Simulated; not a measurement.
# BN: a stacking-fault curve

Aim: for BN, slide the crystal rigidly across a (0 0 1) plane.

Program: an electronic-structure code. Level of theory: DFT r2SCAN, scalar-relativistic, plane waves, PAW. These are calculated values, not measurements.

2 further runs of the same task are left out: 2 set aside as unsound or not needed. Runs told in other sessions of the task aren't counted.

## (1) Starting point

Symmetry: P6_3mc, No. 186, hexagonal system. Conventional cell: a = 2.544 Å, b = 2.544 Å, c = 4.208 Å, α = 90.00°, β = 90.00°, γ = 120.00°. B (site symmetry 3m) is surrounded by 4 N at 1.56 to 1.58 Å. N (site symmetry 3m) is surrounded by 4 B at 1.56 to 1.58 Å.

As a file:

```cif
data_structure
_symmetry_space_group_name_H-M 'P6_3mc'
_symmetry_Int_Tables_number 186
_cell_length_a 2.5440
_cell_length_b 2.5440
_cell_length_c 4.2077
_cell_angle_alpha 90.000
_cell_angle_beta 90.000
_cell_angle_gamma 120.000
_cell_volume 23.58
loop_
_atom_site_label
_atom_site_type_symbol
_atom_site_symmetry_multiplicity
_atom_site_Wyckoff_symbol
_atom_site_fract_x
_atom_site_fract_y
_atom_site_fract_z
_atom_site_occupancy
B1 B 2 b 0.66667 0.33333 0.00020 1
N1 N 2 b 0.66667 0.33333 0.37480 1
```

It goes back to an entry of the Materials Project, which need not be the stable form.

It is built from the cell relaxed beforehand with the same method (5.90 Å³/atom).

## (2) Zero of energy

The cell is repeated 3 times, 12 atoms in all. Reference values: F = -3263.8085 eV; pressure 0.00 GPa; largest force 0.000 eV/Å; gap on the mesh 5.95 eV. It was computed beforehand with the settings of the runs below.

## (3) The scan: a stacking-fault curve

The cut lies on the cell's a–b face, a (0 0 1) plane of area 5.60 Å², between layers 1.58 Å apart (N below, B above); the cell is 12.6 Å thick. Vector c is tilted by f times 1·a + 1·b (length 4.406 Å) with the atoms' Cartesian places fixed: one unrelaxed fault per cell.

## (4) At f = 0.167

Input file input.yaml:

```yaml
crystal:
  lattice:
    - [-2.5439665234, 0.0, 0.0]
    - [-1.2719832617, -2.2031396357, 0.0]
    - [-0.6361188292, -0.3672633773, 12.6232348039]
  atoms:
    - { symbol: B, position: [0.6284729411, 0.6284729411, 0.2291165303] }
    - { symbol: B, position: [0.5729062744, 0.5729062744, 0.5624498636] }
    - { symbol: B, position: [0.5173396077, 0.5173396077, 0.895783197] }
    - { symbol: B, position: [0.3229229411, 0.3229229411, 0.0624498636] }
    - { symbol: B, position: [0.2673562744, 0.2673562744, 0.395783197] }
    - { symbol: B, position: [0.2117896077, 0.2117896077, 0.7291165303] }
    - { symbol: "N", position: [0.6492881689, 0.6492881689, 0.1042501364] }
    - { symbol: "N", position: [0.5937215023, 0.5937215023, 0.4375834697] }
    - { symbol: "N", position: [0.5381548356, 0.5381548356, 0.770916803] }
    - { symbol: "N", position: [0.1770381689, 0.1770381689, 0.9375834697] }
    - { symbol: "N", position: [0.2881715023, 0.2881715023, 0.270916803] }
    - { symbol: "N", position: [0.2326048356, 0.2326048356, 0.6042501364] }
basis:
  ecutwfc: 500
kpoints:
  mp_grid: { grid: [10, 10, 2] }
hamiltonian:
  xc: r2scan
scf:
  occupations: { method: gaussian, width: 0.05 }
output:
  forces: true
  stress: true
  eigenvalues: true
```

The run is started by

```bash
$ dft run input.yaml --threads 2 --pin off --max-ram 5120MiB --backend cpu --events-out ev --progress --plain --runs-dir out
```

Further runs follow: At f = 0.333; At f = 0.500; f = 0.667; point f = 0.833; At f = 0.083; f = 0.250; f = 0.417; f = 0.583; point f = 0.750; f = 0.917.

Q: Predict the outcome of this session. Wanted: largest shear traction sampled.

As calculated:

| quantity | value |
| --- | --- |
| highest fault energy sampled | 11807 mJ/m² at f = 0.667 |
| largest shear traction sampled | 122.7 GPa |

What this shows: Of the points run, the one at f = 0.667 is highest, 11807 mJ/m². A dip at f = 0.417 (7633 mJ/m²) marks a possible metastable fault. The values are for rigid blocks: relaxation normal to the plane would bring them down. The gap on the mesh stays between 2.62 and 5.95 eV.

**Sources of the measured values.**

Q: What are the lattice constants?
A: High-resolution electron microscopy of a relaxed epitaxial film on c-plane sapphire gives approximately a = 2.58 Å and c = 4.29 Å [2]. The c value is unusually long, as bulk samples usually give about 4.2 Å. Zero-point motion lengthens both constants by roughly 0.01 Å over a static calculation, but it is present in film and bulk alike and so doesn't explain the excess.

Q: How stiff is it?
A: A Young's modulus of about 860 GPa is quoted from earlier work on a millimetre-size bulk crystal of 98% purity [2]. Nanoindentation of the sapphire-supported film along [0001], to a depth of only 15 nm, gives 339 GPa [2]. The film value lies even below the modulus of sapphire, roughly 400 GPa, so the substrate alone can't explain it; defects in the film may contribute. The bulk value is the better one for comparison with a perfect crystal.

Q: When does hexagonal BN transform?
A: On compression at room temperature, a Raman frequency drops abruptly near 13 GPa, with small hysteresis [1]. The authors believe that the new phase is wurtzite, citing earlier x-ray work and calculations [1]. This onset need not match a computed enthalpy crossing.

Q: How does the Raman mode then shift?
A: It rises by about 3.8 cm⁻¹/GPa above the transition [1].

Sources

[1] "Comparative High Pressure Raman Study of Boron Nitride Nanotubes and Hexagonal Boron Nitride" (2006, arXiv:cond-mat/0603223)
[2] "Chemically stabilized epitaxial wurtzite-BN thin film" (2018, arXiv:1801.09329)

Run times: 11 of the runs behind this (r2SCAN single point; inputs of 12 atoms) needed 3.8 to 9.5 s of wall time each (median 7.3 s), on 2 threads of Intel Xeon 6975P-C (Granite Rapids). The hosts were shared, so the times are rough. The program was a development build.
